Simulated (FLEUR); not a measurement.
# NiO2 under changes of volume

One of the cells (10.443 Å³/atom); the others are scaled copies at fixed shape and fractional positions:

```
Ni O
1.0
     2.79878    0.00000    0.00000
    -1.39939    2.42382    0.00000
     0.00000    0.00000    4.61827
Ni O
1 2
Direct
  0.00000 0.00000 0.50000
  0.33333 0.66667 0.29396
  0.66667 0.33333 0.70604
```

The cell comes from a database or a generator and needn't be the stable form of this composition.

| Quantity | Value |
| --- | --- |
| Program | FLEUR MaX-R8.1 (later development tree) |
| Functional | PBE |
| Potentials or basis | all-electron |
| Basis | FLAPW |
| Kmax | 5.07 1/bohr |
| k mesh | 11 × 11 × 6 |
| Occupations | fermi-dirac, width 0.05 eV |
| Spin | collinear spin, ferromagnetic start |
| Starting moments | [1.0, 0.0, 0.0] μB |

| volume (Å³/atom) | energy over the lowest point (meV/atom) | gap on the mesh (eV) |
| --- | --- | --- |
| 9.816 | 38.34 | 1.04 |
| 10.025 | 19.54 | 1.01 |
| 10.234 | ? | ? |
| 10.443 | 1.21 | 0.97 |
| 10.652 | 0.00 | 0.94 |
| 10.861 | 3.59 | 0.92 |
| 11.070 | 11.07 | 0.90 |

Question: What does the run at 10.234 Å³/atom give?

Answer: Energy over the lowest point 7.66 meV/atom; gap on the mesh 0.99 eV.

Worked out: A Birch-Murnaghan fit of order 3 (a polynomial in V^(-2/3)) to the other rows has its minimum at 10.59 Å³/atom with B0 = V·E''(V) = 184 GPa and B' = 5.3 at fixed shape and positions, which overstates the stiffness. It gives 7.43 meV/atom at 10.234 Å³/atom, against the run's 7.66. A straight line through the other rows of the gap, of slope -1.16 eV per unit of ln V, gives 0.99 eV, against the run's 0.99.

Energies are extrapolated to zero smearing.

Caveats: the plane-wave cutoff is short for the semicore states, which can make moduli rough; an odd mesh through Γ misses points on the zone boundary, where band edges often lie.

Cost: 7 timed runs behind this (PBE equation of state; inputs of 3 atoms) took 2.9 to 3.9 min of wall time each (median 3.4 min), on one thread of Intel Xeon 6975P-C (Granite Rapids). Launch command: `inpgen -f crystal.txt -profile fastHighL; fleur_MPI`. The hosts were shared with other jobs, which can slow a run.
